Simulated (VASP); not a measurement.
# Find the fault: PtSe₂, local potentials

PtSe₂, P-3m1 (no. 164), 3 atoms in the cell. PBEsol, local potentials; PAW potentials Pt, Se (PBE set).

The run ends normally, but its results are wrong: mean exchange-correlation potential 0.000 in place of -10.806 eV.

The input:

INCAR.step1:
```
PREC     = Accurate       # precision mode
ENCUT    = 500            # plane-wave cutoff, eV
EDIFF    = 1E-6           # SCF threshold, eV
ISMEAR   = 0              # smearing method
SIGMA    = 0.02           # smearing width, eV
LASPH    = True           # aspherical terms in the spheres
LREAL    = False          # projectors in reciprocal space
ALGO     = Normal         # electronic algorithm
NELM     = 120            # most SCF steps
LWAVE    = True           # write WAVECAR
LCHARG   = False          # write CHGCAR
NBANDS   = 18             # bands
KPAR     = 4            
GGA      = PS             # functional
LMAXMIX  = 4              # l up to which the mixer works
LVHAR    = True          
```

INCAR.step2, as INCAR.step1 but for:
```
- LWAVE = True
+ ISTART = 1
+ LWAVE = False
+ LVTOT = True
```

KPOINTS:
```
Automatic mesh
0
Gamma
  7 7 4
  0 0 0
```

POSCAR:
```
PtSe2
1.0
    3.7240000000      0.0000000000      0.0000000000
   -1.8620000000      3.2250786037      0.0000000000
    0.0000000000      0.0000000000      5.0620000000
Pt Se
1 2
Direct
    0.0000000000      0.0000000000      0.0000000000
    0.6666666667      0.3333333333      0.7500000000
    0.3333333333      0.6666666667      0.2500000000
```

Commands (each step's output is kept before the next begins):
```
cat potpaw_PBE.64/Pt/POTCAR potpaw_PBE.64/Se/POTCAR > POTCAR
cp INCAR.step1 INCAR
mpirun -np 4 vasp_std > vasp.out
mv LOCPOT LOCPOT.hartree
cp INCAR.step2 INCAR
mpirun -np 4 vasp_std > vasp.out
mv LOCPOT LOCPOT.total
```

## Answer

Cause: LVHAR left on beside LVTOT in the second step, whose file then holds the electrostatic part alone. LVTOT writes the whole local potential to LOCPOT, and LVHAR leaves out exchange and correlation.

Changes that mend it:
```
(step 2)
- LVHAR = True
```

The working inputs serve as the yardstick here. Their own meshes and cutoffs needn't be converged.

Time and hardware: 3 timed runs behind this (inputs of 3 atoms) took 14 s to 3.8 min of wall time each, on 4 MPI ranks of Intel Xeon Platinum 8488C (Sapphire Rapids). Among them: PBEsol relaxation, 3.8 min. The hosts were shared with other jobs.
